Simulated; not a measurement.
## Stress against strain in KCl

```
CELL_PARAMETERS angstrom
3.63400 0.00000 0.00000
0.00000 3.63400 0.00000
0.00000 0.00000 3.63400
ATOMIC_POSITIONS crystal
K 0.00000 0.00000 0.00000
Cl 0.50000 0.50000 0.50000
```

Atom numbers follow the list: K1, Cl2.

The cell is COD entry 1000050, as deposited and not checked against the literature; nothing was relaxed.

Level of theory: DFT, PBE, all-electron LAPW, scalar-relativistic.

The runs use a Γ-centred 7×7×7 k mesh, Fermi–Dirac smearing of 0.02 eV, basis error target 0.5 meV/atom, no spin polarisation.

The strain is applied along the Cartesian axes of the cell as listed (the other components stay zero). Fractional coordinates are held (clamped ions).

σ is the change of stress from the unstrained cell, whose pressure is 4.46 GPa (positive in compression); in σ tension is positive, so slopes are stress–strain coefficients at that pressure.

Only quantities that a quadratic follows smoothly over the whole series are listed; rougher ones are left out.

| εxx = εyy | σzz (GPa) | σxx (GPa) |
| --- | --- | --- |
| -0.0300 | -1.53 | -3.21 |
| -0.0200 | -0.95 | -2.05 |
| 0.0000 | 0.00 | 0.00 |
| 0.0100 | 0.39 | 0.90 |
| 0.0200 | 0.74 | 1.73 |
| 0.0300 | 1.03 | 2.49 |

(1) Fit the series and read off the stiffness at zero strain.

(2) One run, at εxx = εyy = -0.0100, is withheld. Predict its row.

## Answers

(1) Least-squares fits y = p0 + p1 x + p2 x² to the rows give σzz (GPa): p1 = 42.5, p2 = -280; σxx (GPa): p1 = 94.8, p2 = -400. So 2 C12 = 43 GPa and C11 + C12 = 95 GPa.

(2) The fits give -0.45, -0.99; the run gave -0.45, -0.98.

Timing: 7 timed runs behind this (inputs of 2 atoms) needed 3.4 to 9 s of wall time each (median 6.3 s), on one thread of various Arm Neoverse and Intel Xeon processors. Launch command: `dft run input.yaml --threads 1 --pin off --max-ram 3072MiB --backend cpu --events-out ev --progress --plain --runs-dir out`. The hosts were shared with other jobs. The program was a development build.
